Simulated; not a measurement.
## Relaxation of Li₃₂BO₁₆

The calculation used DFT PBE, scalar-relativistic, plane waves, PAW. Run with 420 eV cutoff, 2×2×2 k-mesh, shifted by half a step, Gaussian smearing of 0.01 eV, no spin polarisation.

What was changed: B interstitial, charge +1, atoms relaxed at the host's cell.

In a supercell of 49 atoms the defect feels its periodic images.

Spin polarisation was left out.

Command:

```bash
dft run input.yaml --threads 4 --pin off --max-ram 6144MiB --backend cpu --events-out ev --progress --plain --runs-dir out
```

Input:

```yaml
crystal:
  lattice:
    - [4.626203515, 4.626203515, -4.626203515]
    - [-4.626203515, -4.626203515, -4.626203515]
    - [-4.626203515, 4.626203515, 4.626203515]
  atoms:
    - { symbol: Li, position: [0.2517871901, 0.0018725876, 0.0] }
    - { symbol: Li, position: [0.5018725876, 0.7517871901, 0.0] }
    - { symbol: Li, position: [0.7391852522, 0.5041694791, 0.0] }
    - { symbol: Li, position: [0.7502908469, -0.0045344257, 0.4955230614] }
    - { symbol: Li, position: [5.74871e-05, 0.0045344257, 0.2548252726] }
    - { symbol: Li, position: [0.2608147478, 0.7608147478, 0.2649842269] }
    - { symbol: Li, position: [0.5045344257, 0.5000574871, 0.2548252726] }
    - { symbol: Li, position: [0.7482128099, 0.2482128099, 0.2500853974] }
    - { symbol: Li, position: [0.0041694791, 0.2391852522, 0.0] }
    - { symbol: Li, position: [0.4981274124, -0.0018725876, 0.7499146026] }
    - { symbol: Li, position: [0.7452322144, 0.7497091531, 0.7451747274] }
    - { symbol: Li, position: [-5.74871e-05, 0.7547677856, 0.5044769386] }
    - { symbol: Li, position: [0.2547677856, 0.4999425129, 0.5044769386] }
    - { symbol: Li, position: [0.4954655743, 0.2502908469, 0.4955230614] }
    - { symbol: Li, position: [-0.0041694791, 0.4958305209, 0.7350157731] }
    - { symbol: Li, position: [0.2497091531, 0.2452322144, 0.7451747274] }
    - { symbol: Li, position: [0.2608147478, 0.4958305209, 0.0] }
    - { symbol: Li, position: [0.4981274124, 0.2482128099, 0.0] }
    - { symbol: Li, position: [0.7482128099, -0.0018725876, 0.0] }
    - { symbol: Li, position: [0.7452322144, 0.5000574871, 0.4955230614] }
    - { symbol: Li, position: [0.0041694791, 0.5041694791, 0.2649842269] }
    - { symbol: Li, position: [0.2547677856, 0.2502908469, 0.2548252726] }
    - { symbol: Li, position: [0.5018725876, 0.0018725876, 0.2500853974] }
    - { symbol: Li, position: [0.7502908469, 0.7547677856, 0.2548252726] }
    - { symbol: Li, position: [-0.0041694791, 0.7608147478, 0.0] }
    - { symbol: Li, position: [0.4954655743, 0.4999425129, 0.7451747274] }
    - { symbol: Li, position: [0.7391852522, 0.2391852522, 0.7350157731] }
    - { symbol: Li, position: [5.74871e-05, 0.2452322144, 0.4955230614] }
    - { symbol: Li, position: [0.2497091531, 0.0045344257, 0.5044769386] }
    - { symbol: Li, position: [0.5045344257, 0.7497091531, 0.5044769386] }
    - { symbol: Li, position: [-5.74871e-05, -0.0045344257, 0.7451747274] }
    - { symbol: Li, position: [0.2517871901, 0.7517871901, 0.7499146026] }
    - { symbol: O, position: [0.2533703176, 0.0, 0.7533703176] }
    - { symbol: O, position: [0.5, 0.7533703176, 0.7533703176] }
    - { symbol: O, position: [0.7301439498, 0.5, 0.7301439498] }
    - { symbol: O, position: [0.7466296824, 0.0, 0.2466296824] }
    - { symbol: O, position: [0.0, 1.0, 0.0] }
    - { symbol: O, position: [0.2531825144, 0.7531825144, 0.0] }
    - { symbol: O, position: [0.5, 0.5, 0.0] }
    - { symbol: O, position: [0.7468174856, 0.2468174856, 0.0] }
    - { symbol: O, position: [0.0, 0.2301439498, 0.7301439498] }
    - { symbol: O, position: [0.5, 0.0, 0.5] }
    - { symbol: O, position: [0.75, 0.75, 0.5] }
    - { symbol: O, position: [0.0, 0.7698560502, 0.2698560502] }
    - { symbol: O, position: [0.2698560502, 0.5, 0.2698560502] }
    - { symbol: O, position: [0.5, 0.2466296824, 0.2466296824] }
    - { symbol: O, position: [0.0, 0.5, 0.5] }
    - { symbol: O, position: [0.25, 0.25, 0.5] }
    - { symbol: B, position: [0.0, 0.5, 0.0] }
  host:
    lattice:
      - [0.0, 2.3131017575, 2.3131017575]
      - [2.3131017575, 0.0, 2.3131017575]
      - [2.3131017575, 2.3131017575, 0.0]
    atoms:
      - { symbol: Li, position: [0.75, 0.75, 0.75] }
      - { symbol: Li, position: [0.25, 0.25, 0.25] }
      - { symbol: O, position: [0.0, 0.0, 0.0] }
total_charge: 1
basis:
  ecutwfc: 420
  xc_grid: 2
kpoints:
  mp_grid: { grid: [2, 2, 2], shift: [0.5, 0.5, 0.5] }
hamiltonian:
  xc: pbe
scf:
  occupations: { method: gaussian, width: 0.01 }
output:
  forces: true
  stress: false
  eigenvalues: true
  charged_corrections:
    defect_position: [0.0, 0.5, 0.0]
    epsilon: [[7.8368, 0.0, 0.0], [0.0, 7.8368, 0.0], [0.0, 0.0, 7.8368]]
  write_density: true
  write_potential: true
  elf: true
  volumetric_format: npy
relax:
  adjacent_minimum: "off"
  f_tol: 0.025
  max_steps: 45
```

F is the free energy.

Steps:

```
step F − F(1) (eV) largest force component (eV/Å)
   1         0.0000                           1.501
   2        -0.4549                           0.787
   3        -0.6031                           0.099
   4        -0.6158                           0.006
```

Relaxed structure:

```yaml
crystal:
  lattice:
    - [4.62620, 4.62620, -4.62620]
    - [-4.62620, -4.62620, -4.62620]
    - [-4.62620, 4.62620, 4.62620]
  atoms:
    - { symbol: Li, position: [0.25225, 0.00318, 0.00000] }
    - { symbol: Li, position: [0.50318, 0.75225, 0.00000] }
    - { symbol: Li, position: [0.73466, 0.49993, 0.00000] }
    - { symbol: Li, position: [0.74895, 0.99683, 0.49672] }
    - { symbol: Li, position: [0.99989, 0.00317, 0.25212] }
    - { symbol: Li, position: [0.26534, 0.76534, 0.26527] }
    - { symbol: Li, position: [0.50317, 0.49989, 0.25212] }
    - { symbol: Li, position: [0.74775, 0.24775, 0.25093] }
    - { symbol: Li, position: [0.99993, 0.23466, 0.00000] }
    - { symbol: Li, position: [0.49682, 0.99682, 0.74907] }
    - { symbol: Li, position: [0.74778, 0.75105, 0.74788] }
    - { symbol: Li, position: [0.00011, 0.75222, 0.50328] }
    - { symbol: Li, position: [0.25222, 0.50011, 0.50328] }
    - { symbol: Li, position: [0.49683, 0.24895, 0.49672] }
    - { symbol: Li, position: [0.00007, 0.50007, 0.73473] }
    - { symbol: Li, position: [0.25105, 0.24778, 0.74788] }
    - { symbol: Li, position: [0.26534, 0.50007, 0.00000] }
    - { symbol: Li, position: [0.49682, 0.24775, 0.00000] }
    - { symbol: Li, position: [0.74775, 0.99682, 0.00000] }
    - { symbol: Li, position: [0.74778, 0.49989, 0.49672] }
    - { symbol: Li, position: [0.99993, 0.49993, 0.26527] }
    - { symbol: Li, position: [0.25222, 0.24895, 0.25212] }
    - { symbol: Li, position: [0.50318, 0.00318, 0.25093] }
    - { symbol: Li, position: [0.74895, 0.75222, 0.25212] }
    - { symbol: Li, position: [0.00007, 0.76534, 0.00000] }
    - { symbol: Li, position: [0.49683, 0.50011, 0.74788] }
    - { symbol: Li, position: [0.73466, 0.23466, 0.73473] }
    - { symbol: Li, position: [0.99989, 0.24778, 0.49672] }
    - { symbol: Li, position: [0.25105, 0.00317, 0.50328] }
    - { symbol: Li, position: [0.50317, 0.75105, 0.50328] }
    - { symbol: Li, position: [0.00011, 0.99683, 0.74788] }
    - { symbol: Li, position: [0.25225, 0.75225, 0.74907] }
    - { symbol: O, position: [0.25011, 0.00000, 0.75011] }
    - { symbol: O, position: [0.50000, 0.75011, 0.75011] }
    - { symbol: O, position: [0.74826, 0.50000, 0.74826] }
    - { symbol: O, position: [0.74989, 0.00000, 0.24989] }
    - { symbol: O, position: [0.00000, 0.00000, 0.00000] }
    - { symbol: O, position: [0.25165, 0.75165, 0.00000] }
    - { symbol: O, position: [0.50000, 0.50000, 0.00000] }
    - { symbol: O, position: [0.74835, 0.24835, 0.00000] }
    - { symbol: O, position: [0.00000, 0.24826, 0.74826] }
    - { symbol: O, position: [0.50000, 0.00000, 0.50000] }
    - { symbol: O, position: [0.75000, 0.75000, 0.50000] }
    - { symbol: O, position: [0.00000, 0.75174, 0.25174] }
    - { symbol: O, position: [0.25174, 0.50000, 0.25174] }
    - { symbol: O, position: [0.50000, 0.24989, 0.24989] }
    - { symbol: O, position: [0.00000, 0.50000, 0.50000] }
    - { symbol: O, position: [0.25000, 0.25000, 0.50000] }
    - { symbol: B, position: [0.00000, 0.50000, 0.00000] }
```

The run converged. It took 24 s on 4 threads of Arm Neoverse V2, with other jobs on the host, peak memory 1.2 GiB.